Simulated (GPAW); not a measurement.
# SbAs (R-3m) in GPAW: further runs

Aim: see how the results for SbAs move with the level of theory and the settings. Levels: PBEsol, PBE, vdW-DF-cx, r2SCAN+D3(BJ). Tasks: single point, relaxation of cell and atoms.

Everything below comes from runs of GPAW 26.7.0. Logs are shortened: lines on timing, memory, paths and dates and some standing lists are left out, and cuts for length are marked. The log counts tension as positive stress, the text compression.

## 1. The structure

The structure is trigonal, space group R-3m (No. 166). The conventional cell has a = 4.025 Å, b = 4.025 Å, c = 10.837 Å, α = 90.00°, β = 90.00°, γ = 120.00°. Sb (site symmetry -3m) has 6 As at 2.94 Å as nearest neighbours. Around As (site symmetry -3m) lie 6 Sb at 2.94 Å.

Measurements of this composition are mostly on another form, of space group No. 160.

## 2. Single point, PBEsol

Input file run.py:

```python
import spglib
from ase import Atoms
from ase.dft.bandgap import bandgap
from ase.io import read, write
from ase.units import GPa
from gpaw import GPAW, PW, setup_paths

setup_paths.insert(0, '.')

atoms = read('SbAs.cif')
cell, positions, numbers = spglib.find_primitive(
    (atoms.cell[:], atoms.get_scaled_positions(), atoms.numbers), symprec=1e-4)
atoms = Atoms(numbers, cell=cell, scaled_positions=positions, pbc=True)

calc = GPAW(mode=PW(450),
            xc='PBEsol',
            kpts={'size': (7, 7, 7), 'gamma': True},
            occupations={'name': 'fermi-dirac', 'width': 0.01},
            nbands=19,
            convergence={'density': 1e-05, 'energy': 1e-05},
            maxiter=150,
            txt='gpaw.txt')
atoms.calc = calc
energy = atoms.get_potential_energy()
forces = atoms.get_forces()
stress = atoms.get_stress()
calc.write('gs.gpw')
write('result.traj', atoms)
print(f'Energy: {energy:.6f} eV')
print('Forces (eV/A):')
print(forces.round(4))
print('Stress (GPa):', (stress / GPa).round(3))
print('Fermi level:', round(calc.get_fermi_level(), 4), 'eV')
print(f'Gap: {bandgap(calc)[0]:.4f} eV, direct: {bandgap(calc, direct=True)[0]:.4f} eV')
```

Input file SbAs.cif:

```cif
data_SbAs
_cell_length_a 4.02550000
_cell_length_b 4.02550000
_cell_length_c 10.83700000
_cell_angle_alpha 90.00000000
_cell_angle_beta 90.00000000
_cell_angle_gamma 120.00000000
_space_group_name_H-M_alt 'R-3m'
_space_group_name_Hall '-R 3 2"'
_space_group_IT_number 166
loop_
_space_group_symop_operation_xyz
'x,y,z'
'-x,-y,-z'
'-y,x-y,z'
'y,-x+y,-z'
'-x+y,-x,z'
'x-y,x,-z'
'y,x,-z'
'-y,-x,z'
'x-y,-y,-z'
'-x+y,y,z'
'-x,-x+y,-z'
'x,x-y,z'
'x+2/3,y+1/3,z+1/3'
'-x+2/3,-y+1/3,-z+1/3'
'-y+2/3,x-y+1/3,z+1/3'
'y+2/3,-x+y+1/3,-z+1/3'
'-x+y+2/3,-x+1/3,z+1/3'
'x-y+2/3,x+1/3,-z+1/3'
'y+2/3,x+1/3,-z+1/3'
'-y+2/3,-x+1/3,z+1/3'
'x-y+2/3,-y+1/3,-z+1/3'
'-x+y+2/3,y+1/3,z+1/3'
'-x+2/3,-x+y+1/3,-z+1/3'
'x+2/3,x-y+1/3,z+1/3'
'x+1/3,y+2/3,z+2/3'
'-x+1/3,-y+2/3,-z+2/3'
'-y+1/3,x-y+2/3,z+2/3'
'y+1/3,-x+y+2/3,-z+2/3'
'-x+y+1/3,-x+2/3,z+2/3'
'x-y+1/3,x+2/3,-z+2/3'
'y+1/3,x+2/3,-z+2/3'
'-y+1/3,-x+2/3,z+2/3'
'x-y+1/3,-y+2/3,-z+2/3'
'-x+y+1/3,y+2/3,z+2/3'
'-x+1/3,-x+y+2/3,-z+2/3'
'x+1/3,x-y+2/3,z+2/3'
loop_
_atom_site_label
_atom_site_type_symbol
_atom_site_symmetry_multiplicity
_atom_site_Wyckoff_symbol
_atom_site_fract_x
_atom_site_fract_y
_atom_site_fract_z
_atom_site_occupancy
Sb1 Sb 3 b 0.3333333333 0.6666666667 0.1666666667 1
As1 As 3 a 0.0000000000 0.0000000000 0.0000000000 1
```

Potentials or basis: PAW data sets generated in the run's folder for this functional, pw.

Launch:

```bash
gpaw-setup -f PBEsol As Sb
OMP_NUM_THREADS=1 python run.py
```

gpaw.txt:

```text
__  _  _
 | _ |_)|_||  |
 |__||  | ||/\| - 26.7.0

Input parameters:
  mode=PW(ecut=450.00000000000006),
  convergence={'density': 1e-05, 'energy': 1e-05},
  kpts=MonkhorstPack(size=(7, 7, 7), gamma=True),
  maxiter=150,
  nbands=19,
  occupations=Occupations(name='fermi-dirac', width=0.01),
  xc=XC(name='PBEsol')

Diagonalizing LCAO Hamiltonian
Converting LCAO to pw mode

       Sb

       As

Atoms  # Å, Bohr magnetons
|   | symbol |         x |         y |         z |    initial magnetic moments |
|---|--------|-----------|-----------|-----------|-----------------------------|
| 0 |     Sb | -0.000000 | -0.000000 |  5.418500 | ( 0.0000,  0.0000,  0.0000) |
| 1 |     As | -0.000000 | -0.000000 | -0.000000 | ( 0.0000,  0.0000,  0.0000) |

Unit cell  # Å
| periodic |         x |         y |        z |  lengths |    angles |
|----------|-----------|-----------|----------|----------|-----------|
|      yes |  2.012750 |  1.162062 | 3.612333 | 4.295405 | 55.884600 |
|      yes | -2.012750 |  1.162062 | 3.612333 | 4.295405 | 55.884600 |
|      yes |  0.000000 | -2.324124 | 3.612333 | 4.295405 | 55.884600 |

Number of symmetries: 12
Symmetry operations  # r_c * U_cc + t_c -> r_c
|    | kind |            matrix            |
|----|------|------------------------------|
|  0 |  E   |  1, 0, 0,  0, 1, 0,  0, 0, 1 |
|  1 |  σ   |  1, 0, 0,  0, 0, 1,  0, 1, 0 |
|  2 |  σ   |  0, 1, 0,  1, 0, 0,  0, 0, 1 |
|  3 |  C3  |  0, 1, 0,  0, 0, 1,  1, 0, 0 |
|  4 |  C3  |  0, 0, 1,  1, 0, 0,  0, 1, 0 |
|  5 |  σ   |  0, 0, 1,  0, 1, 0,  1, 0, 0 |
|  6 |  C2  |  0, 0,-1,  0,-1, 0, -1, 0, 0 |
|  7 |  S6  |  0, 0,-1, -1, 0, 0,  0,-1, 0 |
|  8 |  S6  |  0,-1, 0,  0, 0,-1, -1, 0, 0 |
|  9 |  C2  |  0,-1, 0, -1, 0, 0,  0, 0,-1 |
| 10 |  C2  | -1, 0, 0,  0, 0,-1,  0,-1, 0 |
| 11 |  i   | -1, 0, 0,  0,-1, 0,  0, 0,-1 |

BZ-sampling:
  Number of BZ points: 343
  Number of IBZ points: 44

  Monkhorst-Pack size: [7, 7, 7]
  Monkhorst-Pack shift: [0, 0, 0]

K-points  # in reciprocal-cell coordinates
|     |                                coordinates |     weight |
|-----|--------------------------------------------|------------|
|   0 | (  0.00000000,   0.00000000,   0.00000000) | 0.00291545 |
|   1 | (  0.14285714,   0.00000000,  -0.14285714) | 0.01749271 |
|   2 | (  0.14285714,   0.00000000,   0.00000000) | 0.01749271 |
|   3 | (  0.14285714,   0.14285714,  -0.14285714) | 0.01749271 |
|   4 | (  0.14285714,   0.14285714,   0.00000000) | 0.01749271 |
|   5 | (  0.14285714,   0.14285714,   0.14285714) | 0.00583090 |
|   6 | (  0.28571429,  -0.14285714,  -0.14285714) | 0.01749271 |
|   7 | (  0.28571429,   0.00000000,  -0.28571429) | 0.01749271 |
|   8 | (  0.28571429,   0.00000000,  -0.14285714) | 0.03498542 |
|   9 | (  0.28571429,   0.00000000,   0.00000000) | 0.01749271 |
| ... |                                            |            |
|  43 | (  0.42857143,   0.42857143,   0.42857143) | 0.00583090 |

Plane wave coefficients: 1109
Cutoff: 450.00000000000006 eV

Spin-components: 1 (collinear spins)
Bands:           19
Projectors:      11
Spin-degeneracy: 2
Datatype:        complex128

Density:
  Valence electrons: 20.0
  Components: 1
  Grid points: [24 24 24]
  Charge: 0.0  # |e|

Potential:
  Grid points: [24 24 24]

species:
  Sb:
    name:    Antimony
    Z:       51.0
    valence: 15
    core:    36
    charge:  0.0  # [|e|]
    compensation charges:
      type: gauss
      rc: 0.36  # [Å]
      lmax: 2
    cutoffs:
      filter: 2.23  # [Å]
      core: 2.23  # [Å]
    projectors
    | kind |    occ | energy [eV] | rcut [Å] |
    |------|--------|-------------|----------|
    |   5s |  2.000 |     -12.861 |    1.154 |
    |   5p |  3.000 |      -4.846 |    1.233 |
    |   4d | 10.000 |     -33.456 |    1.196 |
    |    s |        |      14.351 |    1.154 |
    |    p |        |      22.365 |    1.233 |
    |    d |        |      -6.245 |    1.196 |

    Using partial waves for Sb as LCAO basis

  As:
    name:    Arsenic
    Z:       33.0
    valence: 5
    core:    28
    charge:  0.0  # [|e|]
    compensation charges:
      type: gauss
      rc: 0.33  # [Å]
      lmax: 2
    cutoffs:
      filter: 1.87  # [Å]
      core: 2.96  # [Å]
    projectors
    | kind |    occ | energy [eV] | rcut [Å] |
    |------|--------|-------------|----------|
    |   4s |  2.000 |     -14.495 |    1.058 |
    |   4p |  3.000 |      -5.197 |    1.058 |
    |    s |        |      12.716 |    1.058 |
    |    p |        |      22.014 |    1.058 |
    |    d |        |       0.000 |    1.058 |

    Using partial waves for As as LCAO basis

Reference energy: -237664.226541  # eV

eigensolver:
  PPCG
  Converge bands: occupied
  niter=2

density mixing:
  MSR1-Mixer
  Pratt-step length: 0.05
  Maximum mixing coefficient: 0.75
  Old densities: 10
  SVD Regularization: 0.005
  Good broyden scale: 1.0
  Trust region scale: 1.0
  Backstep threshold: 4.0
  History deletion threshold: 6.0
  Fourier metric: weight=20.0, sigma=0.015

occupation numbers:
  Fermi-Dirac:
    width: 0.0100  # eV

poisson solver:
  ecut: 3600.0000000000005  # eV

xc functional:
  name: PBEsol with 2 nearest neighbor stencil

convergence criteria:
[... 6 lines left out ...]
|iter     | |      energy | eigst |  dens |
|---------|-|-------------|-------|-------|
|iter:   1| |   -9.849642 | +0.09 |       |
|iter:   2| |   -9.836370 | -2.22 | -1.45 |
|iter:   3| |   -9.790458 | -2.65 | -1.49 |
|iter:   4| |   -9.790488 | -3.76 | -2.04 |
|iter:   5| |   -9.790421c| -4.50 | -2.49 |
|iter:   6| |   -9.790419c| -5.82 | -3.30 |
|iter:   7| |   -9.790420c| -7.25 | -3.99 |
|iter:   8| |   -9.790420c| -8.15c| -4.50 |
|iter:   9| |   -9.790420c| -8.53c| -5.22c|

Converged in 9 steps
Energy contributions relative to reference atoms: (reference = -237664.226541)

Energy contributions:
  Kinetic:           3.257291
  Coulomb:          -4.406824
  Zero:              0.162490
  External:          0.000000
  Xc:               -8.803157
  Entropy:          -0.000442
  Spinorbit:         0.000000
  ----------------------------
  Free energy:      -9.790641
  Extrapolated:     -9.790420

dipole moment: (-0.000000, -0.000000, -36.088065)  # |e|*Ang

Fermi level: 6.623
Eigenvalues  # (at kpt = [0.000, 0.000, 0.000])
| band index |      eig [eV] | occ [0-2] |
|------------|---------------|-----------|
|          0 |       -22.460 |     2.000 |
|        ... |               |           |
|          2 |       -22.455 |     2.000 |
|          3 |       -22.455 |     2.000 |
|          4 |       -22.455 |     2.000 |
|          5 |        -6.664 |     2.000 |
|          6 |         1.521 |     2.000 |
|          7 |         4.245 |     2.000 |
[... 9 lines left out ...]
|         17 |        14.605 |     0.000 |
|         18 |        14.701 |     0.000 |

No gap
No difference between direct/indirect transitions

Forces  # eV/Ang
|        x |        y |       z |
|----------|----------|---------|
| -0.00000 | -0.00000 | 0.00000 |  # Sb   0
|  0.00000 |  0.00000 | 0.00000 |  # As   1

Stress tensor  # eV/Ang^3
|         x |         y |        z |
|-----------|-----------|----------|
|  0.024337 | -0.000000 | 0.000000 |
| -0.000000 |  0.024337 | 0.000000 |
|  0.000000 |  0.000000 | 0.048920 |

# Writing to gs.gpw (mode='')
```

Run time: 21 s. Hardware: 1 thread of Arm Neoverse V2, shared host; peak memory 0.16 GiB.

Results:

```yaml
Free_energy: -9.7906 eV
Pressure: -5.2 GPa
Band_gap_on_the_k_mesh: none (metal or under the smearing width)
```

Stress tensor (GPa, compression positive):
```
-3.90  0.00  0.00
 0.00 -3.90  0.00
 0.00  0.00 -7.84
```

Caveat: the cutoff is short for stress and forces, so pressures can be off by a GPa or more. The run has no spin-orbit coupling, so splittings on Sb are missing.

## 3. Single point, PBE

Input file run.py:

```python
from ase.io import read
from gpaw import PW
from gpaw.dft import DFT

atoms = read('POSCAR')

dft = DFT(atoms,
          mode=PW(600),
          xc='PBE',
          kpts={'size': (8, 8, 8), 'gamma': True},
          occupations={'name': 'fermi-dirac', 'width': 0.05},
          nbands=19,
          convergence={'density': 1e-05, 'energy': 1e-05},
          maxiter=150,
          txt='gpaw.txt')
print(f'Energy: {dft.calculate_energy():.6f} eV')
print('Forces (eV/A):')
print(dft.calculate_forces().round(4))
print('Stress (eV/A^3):', dft.calculate_stress().round(6))
dft.write_gpw_file('gs.gpw')
```

Input file POSCAR:

```
SbAs
1.0
    2.0127500000      1.1620617543      3.6123333333
   -2.0127500000      1.1620617543      3.6123333333
    0.0000000000     -2.3241235086      3.6123333333
Sb As
1 1
Direct
    0.5000000000      0.5000000000      0.5000000000
    0.0000000000      0.0000000000      0.0000000000
```

Potentials or basis: GPAW PAW data sets (gpaw-data 1.2.1), pw.

Launch:

```bash
OMP_NUM_THREADS=1 python run.py
```

gpaw.txt:

```text
Diagonalizing LCAO Hamiltonian
Converting LCAO to pw mode

       Sb

       As

Atoms  # Å, Bohr magnetons
|   | symbol |        x |        y |        z |    initial magnetic moments |
|---|--------|----------|----------|----------|-----------------------------|
| 0 |     Sb | 0.000000 | 0.000000 | 5.418500 | ( 0.0000,  0.0000,  0.0000) |
| 1 |     As | 0.000000 | 0.000000 | 0.000000 | ( 0.0000,  0.0000,  0.0000) |

Unit cell  # Å
| periodic |         x |         y |        z |  lengths |    angles |
|----------|-----------|-----------|----------|----------|-----------|
|      yes |  2.012750 |  1.162062 | 3.612333 | 4.295405 | 55.884600 |
|      yes | -2.012750 |  1.162062 | 3.612333 | 4.295405 | 55.884600 |
|      yes |  0.000000 | -2.324124 | 3.612333 | 4.295405 | 55.884600 |

Number of symmetries: 12
Symmetry operations  # r_c * U_cc + t_c -> r_c
|    | kind |            matrix            |
|----|------|------------------------------|
|  0 |  E   |  1, 0, 0,  0, 1, 0,  0, 0, 1 |
|  1 |  σ   |  1, 0, 0,  0, 0, 1,  0, 1, 0 |
|  2 |  σ   |  0, 1, 0,  1, 0, 0,  0, 0, 1 |
|  3 |  C3  |  0, 1, 0,  0, 0, 1,  1, 0, 0 |
|  4 |  C3  |  0, 0, 1,  1, 0, 0,  0, 1, 0 |
|  5 |  σ   |  0, 0, 1,  0, 1, 0,  1, 0, 0 |
|  6 |  C2  |  0, 0,-1,  0,-1, 0, -1, 0, 0 |
|  7 |  S6  |  0, 0,-1, -1, 0, 0,  0,-1, 0 |
|  8 |  S6  |  0,-1, 0,  0, 0,-1, -1, 0, 0 |
|  9 |  C2  |  0,-1, 0, -1, 0, 0,  0, 0,-1 |
| 10 |  C2  | -1, 0, 0,  0, 0,-1,  0,-1, 0 |
| 11 |  i   | -1, 0, 0,  0,-1, 0,  0, 0,-1 |

BZ-sampling:
  Number of BZ points: 512
  Number of IBZ points: 65

  Monkhorst-Pack size: [8, 8, 8]
  Monkhorst-Pack shift: [0.0625, 0.0625, 0.0625]

K-points  # in reciprocal-cell coordinates
|     |                                coordinates |     weight |
[... 83 lines left out ...]

eigensolver:
  PPCG
  Converge bands: occupied
  niter=2

density mixing:
  MSR1-Mixer
  Pratt-step length: 0.05
  Maximum mixing coefficient: 0.75
  Old densities: 10
  SVD Regularization: 0.005
  Good broyden scale: 1.0
  Trust region scale: 1.0
  Backstep threshold: 4.0
  History deletion threshold: 6.0
  Fourier metric: weight=20.0, sigma=0.015

occupation numbers:
  Fermi-Dirac:
    width: 0.0500  # eV

poisson solver:
  ecut: 4800.0  # eV

xc functional:
[... 9 lines left out ...]
|iter     | |      energy | eigst |  dens |
|---------|-|-------------|-------|-------|
|iter:   1| |   -8.985500 | +0.17 |       |
|iter:   2| |   -8.971904 | -2.01 | -1.42 |
|iter:   3| |   -8.932262 | -2.55 | -1.47 |
|iter:   4| |   -8.934273 | -3.45 | -2.00 |
|iter:   5| |   -8.934526 | -4.18 | -2.42 |
|iter:   6| |   -8.934532 | -5.70 | -3.31 |
|iter:   7| |   -8.934533c| -7.09 | -3.95 |
|iter:   8| |   -8.934533c| -8.06c| -4.53 |
|iter:   9| |   -8.934533c| -8.67c| -5.34c|
SCF steps: 9
Energy contributions relative to reference atoms: (reference = -237784.531848)

Energy contributions:
  Kinetic:           5.013549
  Coulomb:          -5.892159
  Zero:              0.157136
  External:          0.000000
  Xc:               -8.209629
  Entropy:          -0.006861
  Spinorbit:         0.000000
  ----------------------------
  Free energy:      -8.937964
  Extrapolated:     -8.934533

Forces  # eV/Ang
|        x |       y |        z |
|----------|---------|----------|
|  0.00000 | 0.00000 | -0.00000 |  # Sb   0
| -0.00000 | 0.00000 |  0.00000 |  # As   1

Stress tensor  # eV/Ang^3
|         x |         y |         z |
|-----------|-----------|-----------|
|  0.000940 |  0.000000 | -0.000000 |
|  0.000000 |  0.000940 | -0.000000 |
| -0.000000 | -0.000000 |  0.024972 |

Writing to gs.gpw (mode='')

  __  _  _
 | _ |_)|_||  |
 |__||  | ||/\| - 26.7.0

Input parameters:
  mode=PW(ecut=600.0),
  convergence={'density': 1e-05, 'energy': 1e-05},
  kpts=MonkhorstPack(size=(8, 8, 8), gamma=True),
  maxiter=150,
  nbands=19,
  occupations=Occupations(name='fermi-dirac', width=0.05),
  xc=XC(name='PBE')
# Writing to gs.gpw (mode='')
```

It took 38 s on 1 thread of AMD EPYC 7R43 (Zen 3), shared host; peak memory 0.2 GiB.

Results:

```
Free energy            : -8.9380 eV
Pressure               : -1.4 GPa
Band gap on the k mesh : none (metal or under the smearing width)
```

Levels at points of the mesh, in eV from the Fermi level:
```
           k point  band 8  band 9  band 10  band 11  band 12  band 13
(0.00, 0.00, 0.00)   -2.47   -1.29    -1.29     3.54     3.54     3.98
(0.50, 0.00, 0.00)   -1.28   -0.88    -0.80    -0.11    -0.06     0.45
(0.50, 0.50, 0.00)   -5.95   -4.08    -3.31     2.52     5.31     5.56
(0.50, 0.50, 0.50)   -0.50   -0.50     0.32     0.32     0.44     1.25
```

The run has no spin-orbit coupling, so splittings on Sb are missing.

(Continued in part 2 of 2.)
